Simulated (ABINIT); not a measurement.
# Mg2Ge (Fm-3m) in ABINIT: a series of runs

Aim: see how the results for Mg2Ge move with the level of theory and the settings. Levels: LDA, PBEsol. Tasks: equation of state.

Everything below comes from runs of ABINIT 10.8.3 (patched build). Logs are shortened: lines on timing, memory, paths and dates and some standing lists are left out, and cuts for length are marked. The log counts tension as positive stress, the text compression.

### Step 1. The structure

It takes space group Fm-3m (No. 225, cubic). Conventional cell: a = 6.378 Å, b = 6.378 Å, c = 6.378 Å, α = 90.00°, β = 90.00°, γ = 90.00°. Ge (site symmetry m-3m) has 8 Mg at 2.76 Å as nearest neighbours. Around Mg (site symmetry -43m) lie 4 Ge at 2.76 Å.

### Step 2. Equation of state, LDA

The input, run.abi:

```
ndtset 7
getwfk -1
scalecart1 3*0.9795861087
scalecart2 3*0.9864848297
scalecart3 3*0.9932883884
scalecart4 3*1.0000000000
scalecart5 3*1.0066227096
scalecart6 3*1.0131594038
scalecart7 3*1.0196128224

pp_dirpath "./"
pseudos "Ge.LDA_PW-JTH.xml, Mg.LDA_PW-JTH.xml"

acell 4.5099270504 4.5099270504 4.5099270504 Angstrom
rprim
     0.0000000000     0.7071067812     0.7071067812
     0.7071067812     0.0000000000     0.7071067812
     0.7071067812     0.7071067812     0.0000000000
ntypat 2
znucl 32 12
natom 3
typat 1 2 2
xred
     0.0000000000     0.0000000000     0.0000000000
     0.7500000000     0.7500000000     0.7500000000
     0.2500000000     0.2500000000     0.2500000000

ecut 22.0
pawecutdg 44.0

kptopt 1
ngkpt 7 7 7
nshiftk 1
shiftk 0.0 0.0 0.0

ixc 7

nband 21
occopt 3
tsmear 0.05 eV

nstep 100
tolvrs 1.0e-9

iomode 3
prtwf 1
prtden 0
prteig 0
prtebands 0
enunit 1
```

Potentials or basis: JTH PAW LDA v2.0.

Started as:

```
> abinit run.abi > log 2>&1
```

run.abo:

```text
.Version 10.8.3 of ABINIT
 DATASET    1 : space group Fm -3 m (#225); Bravais cF (face-center cubic)
================================================================================
 Values of the parameters that define the memory need for DATASET  1.
     intxc =       0    ionmov =       0      iscf =      17    lmnmax =      18
     lnmax =       6     mgfft =      36  mpssoang =       3    mqgrid =    3001
     natom =       3  nloc_mem =       2    nspden =       1   nspinor =       1
    nsppol =       1      nsym =      48    n1xccc =       1    ntypat =       2
    occopt =       3   xclevel =       1
       mpw =        2048          nfft =       46656          nkpt =          20
 PAW method is used; the additional fine FFT grid is defined by:
   mgfftf=        50    nfftf =    125000
================================================================================
================================================================================
[... 71 lines left out ...]
 DATASET    7 : space group Fm -3 m (#225); Bravais cF (face-center cubic)
================================================================================
 Values of the parameters that define the memory need for DATASET  7.
     intxc =       0    ionmov =       0      iscf =      17    lmnmax =      18
     lnmax =       6     mgfft =      40  mpssoang =       3    mqgrid =    3001
     natom =       3  nloc_mem =       2    nspden =       1   nspinor =       1
    nsppol =       1      nsym =      48    n1xccc =       1    ntypat =       2
    occopt =       3   xclevel =       1
       mpw =        2301          nfft =       64000          nkpt =          20
 PAW method is used; the additional fine FFT grid is defined by:
   mgfftf=        54    nfftf =    157464
================================================================================
================================================================================

--------------------------------------------------------------------------------
------------- Echo of variables that govern the present computation ------------
--------------------------------------------------------------------------------
 -outvars: echo values of preprocessed input variables --------
            acell      8.5225269731E+00  8.5225269731E+00  8.5225269731E+00 Bohr
              amu      7.26100000E+01  2.43050000E+01
             ecut      2.20000000E+01 Hartree
           enunit           1
           getwfk          -1
              ixc           7
           jdtset        1    2    3    4    5    6    7
         kptrlatt        7    0    0      0    7    0      0    0    7
          kptrlen1     5.84398432E+01
          kptrlen2     5.88514050E+01
          kptrlen3     5.92572896E+01
          kptrlen4     5.96576888E+01
          kptrlen5     6.00527844E+01
          kptrlen6     6.04427484E+01
          kptrlen7     6.08277445E+01
            natom           3
            nband          21
           ndtset           7
            ngfft1         36      36      36
            ngfft2         36      36      36
            ngfft3         36      36      36
            ngfft4         36      36      36
            ngfft5         40      40      40
            ngfft6         40      40      40
            ngfft7         40      40      40
          ngfftdg1         50      50      50
          ngfftdg2         54      54      54
          ngfftdg3         54      54      54
          ngfftdg4         54      54      54
          ngfftdg5         54      54      54
          ngfftdg6         54      54      54
          ngfftdg7         54      54      54
             nkpt          20
            nstep         100
             nsym          48
           ntypat           2
           occopt           3
        pawecutdg      4.40000000E+01 Hartree
           prtden           0
        prtebands           0
           prteig           0
            rprim1     0.0000000000E+00  6.9267198023E-01  6.9267198023E-01
                       6.9267198023E-01  0.0000000000E+00  6.9267198023E-01
                       6.9267198023E-01  6.9267198023E-01  0.0000000000E+00
            rprim2     0.0000000000E+00  6.9755011263E-01  6.9755011263E-01
                       6.9755011263E-01  0.0000000000E+00  6.9755011263E-01
                       6.9755011263E-01  6.9755011263E-01  0.0000000000E+00
[... 27 lines left out ...]
                       4.7513950060E+00  4.7513950060E+00  4.7513950060E+00
                       1.5837983353E+00  1.5837983353E+00  1.5837983353E+00
           xangst4     0.0000000000E+00  0.0000000000E+00  0.0000000000E+00
                       4.7835000001E+00  4.7835000001E+00  4.7835000001E+00
                       1.5945000000E+00  1.5945000000E+00  1.5945000000E+00
           xangst5     0.0000000000E+00  0.0000000000E+00  0.0000000000E+00
                       4.8151797315E+00  4.8151797315E+00  4.8151797315E+00
                       1.6050599105E+00  1.6050599105E+00  1.6050599105E+00
           xangst6     0.0000000000E+00  0.0000000000E+00  0.0000000000E+00
                       4.8464480082E+00  4.8464480082E+00  4.8464480082E+00
[... 10 lines left out ...]
            xcart3     0.0000000000E+00  0.0000000000E+00  0.0000000000E+00
                       8.9788352773E+00  8.9788352773E+00  8.9788352773E+00
                       2.9929450924E+00  2.9929450924E+00  2.9929450924E+00
            xcart4     0.0000000000E+00  0.0000000000E+00  0.0000000000E+00
                       9.0395049234E+00  9.0395049234E+00  9.0395049234E+00
                       3.0131683078E+00  3.0131683078E+00  3.0131683078E+00
            xcart5     0.0000000000E+00  0.0000000000E+00  0.0000000000E+00
                       9.0993709395E+00  9.0993709395E+00  9.0993709395E+00
                       3.0331236465E+00  3.0331236465E+00  3.0331236465E+00
            xcart6     0.0000000000E+00  0.0000000000E+00  0.0000000000E+00
                       9.1584594189E+00  9.1584594189E+00  9.1584594189E+00
                       3.0528198063E+00  3.0528198063E+00  3.0528198063E+00
            xcart7     0.0000000000E+00  0.0000000000E+00  0.0000000000E+00
                       9.2167951281E+00  9.2167951281E+00  9.2167951281E+00
                       3.0722650427E+00  3.0722650427E+00  3.0722650427E+00
             xred      0.0000000000E+00  0.0000000000E+00  0.0000000000E+00
                       7.5000000000E-01  7.5000000000E-01  7.5000000000E-01
                       2.5000000000E-01  2.5000000000E-01  2.5000000000E-01
            znucl       32.00000   12.00000

================================================================================

 chkinp: Checking input parameters for consistency, jdtset=   1.

 chkinp: Checking input parameters for consistency, jdtset=   2.
[... 40 lines left out ...]
 getcut: wavevector=  0.0000  0.0000  0.0000  ngfft=  50  50  50
         ecut(hartree)=     44.000   => boxcut(ratio)=   2.00651

--- Pseudopotential description ------------------------------------------------
- pspini: atom type   1  psp file is ./Ge.LDA_PW-JTH.xml
 Pseudopotential format is: paw10
 basis_size (lnmax)=  6 (lmn_size= 18), orbitals=   0   0   1   1   2   2
 Spheres core radius: rc_sph= 2.30476891
 Shapefunction is SIN type: shapef(r)=[sin(pi*r/rshp)/(pi*r/rshp)]**2
 Radius for shape functions =  1.99988291
 Compensation charge density is not taken into account in XC energy/potential

- pspini: atom type   2  psp file is ./Mg.LDA_PW-JTH.xml
 Pseudopotential format is: paw10
 basis_size (lnmax)=  4 (lmn_size=  8), orbitals=   0   0   1   1
 Spheres core radius: rc_sph= 1.90157919
 Shapefunction is SIN type: shapef(r)=[sin(pi*r/rshp)/(pi*r/rshp)]**2
 Radius for shape functions =  1.70710089
 Compensation charge density is not taken into account in XC energy/potential

   1.39948865E+03                                ecore*ucvol(ha*bohr**3)
--------------------------------------------------------------------------------

================================================================================

--- !BeginCycle
iteration_state: {dtset: 1, }
solver: {iscf: 17, nstep: 100, nline: 4, wfoptalg: 10, }
tolerances: {tolvrs: 1.00E-09, }
...
[... 745 lines left out ...]
 getcut: wavevector=  0.0000  0.0000  0.0000  ngfft=  40  40  40
         ecut(hartree)=     22.000   => boxcut(ratio)=   2.20825

 getcut : COMMENT -
  Note that boxcut > 2.2 ; recall that boxcut=Gcut(box)/Gcut(sphere) = 2
  is sufficient for exact treatment of convolution.
  Such a large boxcut is a waste : you could raise ecut
  e.g. ecut=   26.820046 Hartrees makes boxcut=2

 Fine grid specifications (used for densities):

 getcut: wavevector=  0.0000  0.0000  0.0000  ngfft=  54  54  54
         ecut(hartree)=     44.000   => boxcut(ratio)=   2.10871
--------------------------------------------------------------------------------
[... 534 lines left out ...]
-Cartesian components of stress tensor (GPa)         [Pressure= -4.8154E+00 GPa]
- sigma(1 1)=  4.81536398E+00  sigma(3 2)=  0.00000000E+00
- sigma(2 2)=  4.81536398E+00  sigma(3 1)=  0.00000000E+00
- sigma(3 3)=  4.81536398E+00  sigma(2 1)=  0.00000000E+00

== END DATASET(S) ==============================================================
================================================================================

 -outvars: echo values of variables after computation  --------
            acell      8.5225269731E+00  8.5225269731E+00  8.5225269731E+00 Bohr
           etotal1    -2.2283440552E+02
           etotal2    -2.2283456306E+02
           etotal3    -2.2283437016E+02
           etotal4    -2.2283385774E+02
           etotal5    -2.2283307127E+02
           etotal6    -2.2283203010E+02
           etotal7    -2.2283077007E+02
            fcart1    -7.4238967650E-31 -2.6726028354E-31  9.7995437298E-31
                       2.6429072483E-30 -2.6726028354E-31 -1.6926484624E-30
                      -1.9005175718E-30  5.3452056708E-31  7.1269408944E-31
            fcart2    -1.4743959409E-31 -8.8463756455E-32  8.8463756455E-32
                      -5.8975837637E-31  1.0947644253E-47  3.5385502582E-31
                       7.3719797046E-31  8.8463756455E-32 -4.4231878227E-31
            fcart3    -0.0000000000E+00 -0.0000000000E+00 -0.0000000000E+00
                      -0.0000000000E+00 -0.0000000000E+00 -0.0000000000E+00
                      -0.0000000000E+00 -0.0000000000E+00 -0.0000000000E+00
            fcart4    -1.4544692287E-32 -4.3634076861E-32 -1.0181284601E-31
[... 52 lines left out ...]
           xangst3     0.0000000000E+00  0.0000000000E+00  0.0000000000E+00
                       4.7513950060E+00  4.7513950060E+00  4.7513950060E+00
                       1.5837983353E+00  1.5837983353E+00  1.5837983353E+00
           xangst4     0.0000000000E+00  0.0000000000E+00  0.0000000000E+00
                       4.7835000001E+00  4.7835000001E+00  4.7835000001E+00
                       1.5945000000E+00  1.5945000000E+00  1.5945000000E+00
           xangst5     0.0000000000E+00  0.0000000000E+00  0.0000000000E+00
                       4.8151797315E+00  4.8151797315E+00  4.8151797315E+00
                       1.6050599105E+00  1.6050599105E+00  1.6050599105E+00
           xangst6     0.0000000000E+00  0.0000000000E+00  0.0000000000E+00
                       4.8464480082E+00  4.8464480082E+00  4.8464480082E+00
                       1.6154826694E+00  1.6154826694E+00  1.6154826694E+00
           xangst7     0.0000000000E+00  0.0000000000E+00  0.0000000000E+00
                       4.8773179360E+00  4.8773179360E+00  4.8773179360E+00
                       1.6257726453E+00  1.6257726453E+00  1.6257726453E+00
             xred      0.0000000000E+00  0.0000000000E+00  0.0000000000E+00
                       7.5000000000E-01  7.5000000000E-01  7.5000000000E-01
                       2.5000000000E-01  2.5000000000E-01  2.5000000000E-01
 Calculation completed.
```

Wall time 3.7 min (1 thread of Arm Neoverse V1, shared host); peak memory 0.16 GiB.

Results:

| Quantity | Value |
| --- | --- |
| Equilibrium volume | 20.73 Å³/atom |
| Bulk modulus | 57 GPa |
| Pressure derivative of the bulk modulus | 4.6 |

Energy against volume, from the lowest point:
| volume (Å³/atom) | energy (meV/atom) |
| --- | --- |
| 20.324 | 1.43 |
| 20.756 | 0.00 |
| 21.188 | 1.75 |
| 21.621 | 6.40 |
| 22.053 | 13.53 |
| 22.486 | 22.98 |
| 22.918 | 34.40 |

Caveat: pressures at fixed basis lie under the slope of the energies.

### Step 3. Equation of state, PBEsol

run.abi, as its differences from that of step 2:

```diff
@@ -11,3 +11,3 @@
 pp_dirpath "./"
-pseudos "Ge.LDA_PW-JTH.xml, Mg.LDA_PW-JTH.xml"
+pseudos "Ge.GGA_PBE-JTH.xml, Mg.GGA_PBE-JTH.xml"
 
@@ -29,2 +29,3 @@
 pawecutdg 44.0
+pawxcdev 0
 
@@ -35,3 +36,3 @@
 
-ixc 7
+ixc -116133
```

Potentials or basis: JTH PAW PBE v2.0.

Started as:

```
> abinit run.abi > log 2>&1
```

run.abo:

```text
.Version 10.8.3 of ABINIT
 DATASET    1 : space group Fm -3 m (#225); Bravais cF (face-center cubic)
================================================================================
 Values of the parameters that define the memory need for DATASET  1.
     intxc =       0    ionmov =       0      iscf =      17    lmnmax =      18
     lnmax =       6     mgfft =      36  mpssoang =       3    mqgrid =    3001
     natom =       3  nloc_mem =       2    nspden =       1   nspinor =       1
    nsppol =       1      nsym =      48    n1xccc =       1    ntypat =       2
    occopt =       3   xclevel =       2
       mpw =        2048          nfft =       46656          nkpt =          20
 PAW method is used; the additional fine FFT grid is defined by:
   mgfftf=        50    nfftf =    125000
================================================================================
================================================================================
[... 71 lines left out ...]
 DATASET    7 : space group Fm -3 m (#225); Bravais cF (face-center cubic)
================================================================================
 Values of the parameters that define the memory need for DATASET  7.
     intxc =       0    ionmov =       0      iscf =      17    lmnmax =      18
     lnmax =       6     mgfft =      40  mpssoang =       3    mqgrid =    3001
     natom =       3  nloc_mem =       2    nspden =       1   nspinor =       1
    nsppol =       1      nsym =      48    n1xccc =       1    ntypat =       2
    occopt =       3   xclevel =       2
       mpw =        2301          nfft =       64000          nkpt =          20
 PAW method is used; the additional fine FFT grid is defined by:
   mgfftf=        54    nfftf =    157464
[... 1476 lines left out ...]
           etotal3    -2.2246734718E+02
           etotal4    -2.2246739440E+02
           etotal5    -2.2246714211E+02
           etotal6    -2.2246661135E+02
           etotal7    -2.2246583855E+02
            fcart1     2.0192999201E-30 -1.1878234824E-31 -1.3066058306E-30
                       3.0883410542E-30 -4.7512939296E-31 -2.3756469648E-31
                      -5.1076409743E-30  5.9391174120E-31  1.5441705271E-30
            fcart2     2.3590335055E-31 -5.8975837637E-32 -5.8975837637E-32
                       5.8975837637E-32 -2.3590335055E-31  4.7180670109E-31
                      -2.9487918818E-31  2.9487918818E-31 -4.1283086346E-31
            fcart3    -4.1000316604E-31  5.8571880862E-32  4.1000316604E-31
                       8.2000633207E-31 -1.1714376172E-31 -8.2000633207E-31
                      -4.1000316604E-31  5.8571880862E-32  4.1000316604E-31
            fcart4    -1.7453630744E-31 -4.0725138403E-31  6.3996646062E-31
[... 52 lines left out ...]
           xangst3     0.0000000000E+00  0.0000000000E+00  0.0000000000E+00
                       4.7513950060E+00  4.7513950060E+00  4.7513950060E+00
                       1.5837983353E+00  1.5837983353E+00  1.5837983353E+00
           xangst4     0.0000000000E+00  0.0000000000E+00  0.0000000000E+00
                       4.7835000001E+00  4.7835000001E+00  4.7835000001E+00
                       1.5945000000E+00  1.5945000000E+00  1.5945000000E+00
           xangst5     0.0000000000E+00  0.0000000000E+00  0.0000000000E+00
                       4.8151797315E+00  4.8151797315E+00  4.8151797315E+00
                       1.6050599105E+00  1.6050599105E+00  1.6050599105E+00
           xangst6     0.0000000000E+00  0.0000000000E+00  0.0000000000E+00
                       4.8464480082E+00  4.8464480082E+00  4.8464480082E+00
                       1.6154826694E+00  1.6154826694E+00  1.6154826694E+00
           xangst7     0.0000000000E+00  0.0000000000E+00  0.0000000000E+00
                       4.8773179360E+00  4.8773179360E+00  4.8773179360E+00
                       1.6257726453E+00  1.6257726453E+00  1.6257726453E+00
             xred      0.0000000000E+00  0.0000000000E+00  0.0000000000E+00
                       7.5000000000E-01  7.5000000000E-01  7.5000000000E-01
                       2.5000000000E-01  2.5000000000E-01  2.5000000000E-01
 Calculation completed.
```

Run time: 4.9 min. Hardware: 1 thread of Arm Neoverse V1, shared host; peak memory 0.19 GiB.

What came out:

```yaml
Equilibrium_volume: 21.47 Å³/atom
Bulk_modulus: 53 GPa
Pressure_derivative_of_the_bulk_modulus: 4.5
```

Energy against volume, from the lowest point:
```tsv
volume (Å³/atom)	energy (meV/atom)
20.324	11.00
20.756	3.99
21.188	0.43
21.621	0.00
22.053	2.29
22.486	7.10
22.918	14.11
```

Caveat: pressures at fixed basis lie under the slope of the energies; the PAW data sets were made with another functional, which shifts forces and pressure a little.
